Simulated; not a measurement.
Does relaxation matter for the field gradients of LaF3 with Cl replacing F?

Start: a supercell of LaF3 (space group P-3c1) built from an entry of the Crystallography Open Database (COD), with all atoms left at the host's positions.

```xyz
48
Lattice="7.1900 0.0000 0.0000 -7.1900 12.4534 0.0000 0.0000 0.0000 7.3670" Properties=species:S:1:pos:R:3 pbc="T T T"
La    4.7361    0.0000    1.8417
La    1.1411    6.2267    1.8417
La   -2.3680    4.1015    1.8417
La   -5.9630   10.3283    1.8417
La    1.2270    2.1252    1.8417
La   -2.3680    8.3519    1.8417
La    2.4539    0.0000    5.5252
La   -1.1411    6.2267    5.5252
La   -1.2270    2.1252    5.5252
La   -4.8220    8.3519    5.5252
La    2.3680    4.1015    5.5252
La   -1.2270   10.3283    5.5252
F     2.4780    0.3879    0.5989
F    -1.1170    6.6146    0.5989
F     5.6150    1.9521    0.5989
F     2.0200    8.1788    0.5989
F     2.6919    3.8867    0.5989
F    -0.9031   10.1134    0.5989
F    -0.9031    2.3400    3.0846
F    -4.4981    8.5667    3.0846
F    -1.1170    5.8388    3.0846
F    -4.7120   12.0655    3.0846
F     2.0200    4.2746    3.0846
F    -1.5750   10.5014    3.0846
F     1.1170    5.8388    6.7681
F    -2.4780   12.0655    6.7681
F    -2.0200    4.2746    6.7681
F    -5.6150   10.5014    6.7681
F     0.9031    2.3400    6.7681
F    -2.6919    8.5667    6.7681
F     4.4981    3.8867    4.2824
F     0.9031   10.1134    4.2824
F     4.7120    0.3879    4.2824
F     1.1170    6.6146    4.2824
F     1.5750    1.9521    4.2824
F    -2.0200    8.1788    4.2824
Cl    0.0000    4.1511    1.3445
F    -3.5950   10.3779    1.3445
F     3.5950    2.0756    2.3390
F     0.0000    8.3023    2.3390
F     3.5950    2.0756    6.0225
F     0.0000    8.3023    6.0225
F     0.0000    4.1511    5.0280
F    -3.5950   10.3779    5.0280
F     0.0000    0.0000    1.8417
F    -3.5950    6.2267    1.8417
F     0.0000    0.0000    5.5252
F    -3.5950    6.2267    5.5252
```

Atoms are numbered from 1 in the order listed; like atoms form one site, named after its first atom.

The numbers come from a DFT calculation (PBE, plane waves and PAW, scalar-relativistic, 420 eV cutoff, Γ-centred 3×2×3 k-points, Fermi–Dirac smearing 0.01 eV).

The largest force at the start is 4.3 eV/Å. Relaxing the ions at fixed cell moves them by 0.681 Å at most (atom 27, F) and 0.357 Å rms.

```csv
site,atom,moved (Å),first shell before,first shell after,V_zz before (10²¹ V/m²),η before
La1,1,0.092,9 F at 2.42–2.61 Å,10 F at 2.41–2.87 Å; also 1 F at 3.19 Å,-4.47,0.27
La2,2,0.258,"1 F at 2.42 Å, 1 Cl at 2.42 Å; also 7 F at 2.45–2.61 Å","9 F at 2.37–2.83 Å, 1 Cl at 2.78 Å",-8.10,0.49
La3,3,0.254,"1 Cl at 2.42 Å, 1 F at 2.42 Å; also 7 F at 2.45–2.61 Å","9 F at 2.40–2.87 Å, 1 Cl at 2.78 Å",-8.01,0.48
La4,4,0.085,9 F at 2.42–2.61 Å,10 F at 2.40–2.82 Å; also 1 F at 3.16 Å,-4.58,0.28
La5,5,0.246,"1 Cl at 2.42 Å, 1 F at 2.42 Å; also 7 F at 2.45–2.61 Å","9 F at 2.38–2.87 Å, 1 Cl at 2.79 Å",-8.08,0.49
La6,6,0.090,9 F at 2.42–2.61 Å,10 F at 2.42–2.82 Å,-4.50,0.28
La7,7,0.111,9 F at 2.42–2.61 Å,10 F at 2.39–2.87 Å; also 1 F at 3.18 Å,-4.61,0.35
La8,8,0.132,9 F at 2.42–2.61 Å,9 F at 2.41–2.65 Å; also 1 F at 2.97 Å,-4.45,0.29
La9,9,0.130,9 F at 2.42–2.61 Å,10 F at 2.41–2.94 Å; also 1 F at 3.29 Å,-4.45,0.29
La11,11,0.114,9 F at 2.42–2.61 Å,9 F at 2.42–2.61 Å; also 1 F at 2.95 Å,-4.44,0.31
La12,12,0.124,9 F at 2.42–2.61 Å,10 F at 2.39–2.89 Å; also 1 F at 3.20 Å,-4.62,0.32
F17,17,0.408,3 La at 2.47–2.61 Å; also 1 La at 3.07 Å,3 La at 2.42–2.50 Å,-2.32,0.21
F27,27,0.681,3 La at 2.47–2.61 Å; also 1 La at 3.07 Å,3 La at 2.41–2.61 Å,-2.33,0.26
F28,28,0.574,3 La at 2.47–2.61 Å; also 1 La at 3.07 Å,3 La at 2.42–2.65 Å; also 1 La at 3.18 Å,-2.32,0.29
Cl,37,0.395,3 La at 2.42 Å,3 La at 2.78–2.79 Å,-2.54,0.01
F44,44,0.582,3 La at 2.42 Å,3 La at 2.46 Å,-3.94,0.00
```

**Question.** How do the gradients change?

**Answer.** 

| site | atom | V_zz after | η after | change of V_zz |
| --- | --- | --- | --- | --- |
| La1 | 1 | -5.54 | 0.64 | -1.07 |
| La2 | 2 | 5.13 | 0.16 | +13.23 |
| La3 | 3 | 5.20 | 0.44 | +13.21 |
| La4 | 4 | 4.54 | 0.99 | – |
| La5 | 5 | 5.91 | 0.25 | +13.99 |
| La6 | 6 | -5.34 | 0.64 | -0.84 |
| La7 | 7 | -5.11 | 0.38 | -0.50 |
| La8 | 8 | -5.88 | 0.95 | – |
| La9 | 9 | 6.06 | 0.88 | – |
| La11 | 11 | 5.67 | 0.94 | – |
| La12 | 12 | -5.48 | 0.70 | -0.86 |
| F17 | 17 | -4.21 | 0.41 | -1.89 |
| F27 | 27 | -2.48 | 0.45 | – |
| F28 | 28 | -2.50 | 0.57 | – |
| Cl | 37 | -0.72 | 0.41 | +1.82 |
| F44 | 44 | -2.59 | 0.07 | +1.35 |

The largest change of V_zz along a kept axis is on La5, from -8.08 to 5.91. In per cent, |V_zz| changes by +11 to +24 on La, -34 to +82 on F, -72 on Cl (all sites that start above 0.5, bar those whose gradient vanishes or changes sign or whose main axis turns by over 40°). Where |V_zz| stays above 0.1 and the axes keep their order, η moves most on Cl, from 0.01 to 0.41. On La6 V_xx and V_yy change places (or their axes turn by over 50°), so the two values of η hide a larger change. V_zz changes sign on La2 (axis turned by 26°), La5 (axis turned by 29°), La3 (axis turned by 37°). On La4, La9, La8, La11, F27, F28, F23, F20 and 8 more sites (not all in the table) the largest principal value lies along another axis in the second run, so the two V_zz can't be compared directly. The table leaves out 32 of the 48 sites, with |V_zz| up to 5.60; their tensors move by 4.82 at most along any direction. The statements above cover all sites. The host's own positions weren't relaxed first, so part of the change far from the defect can be the host's relaxation.

The defect repeats with the cell of 48 atoms, so it feels its images: sites between two images don't show the values beside a lone defect, and zeros or small values of η there can come from the images' arrangement. F and La carry a gradient in the pure host already, so the values there aren't the defect's effect alone. Without spin–orbit coupling (the program notes it for La) the gradients can shift by some per cent, and by up to a factor of two, as the program warns.
Before: The cell keeps the host's lattice, where the PBE pressure is 6 GPa. The neighbours have not yet relaxed around the defect (largest force 4.3 eV/Å), so the values at and beside it are those of a strained start, not of the defect in a real crystal.

Time and hardware: of two timed runs behind this (inputs of 48 atoms), the shorter took 70 s of wall time and the longer 7.5 min, on 4 threads of Intel Xeon 6975P-C (Granite Rapids). Launch command: `dft run input.yaml --threads 4 --pin off --max-ram 8192MiB --backend cpu --events-out ev --progress --plain --runs-dir out`. The machines were shared, and the program was a development build.
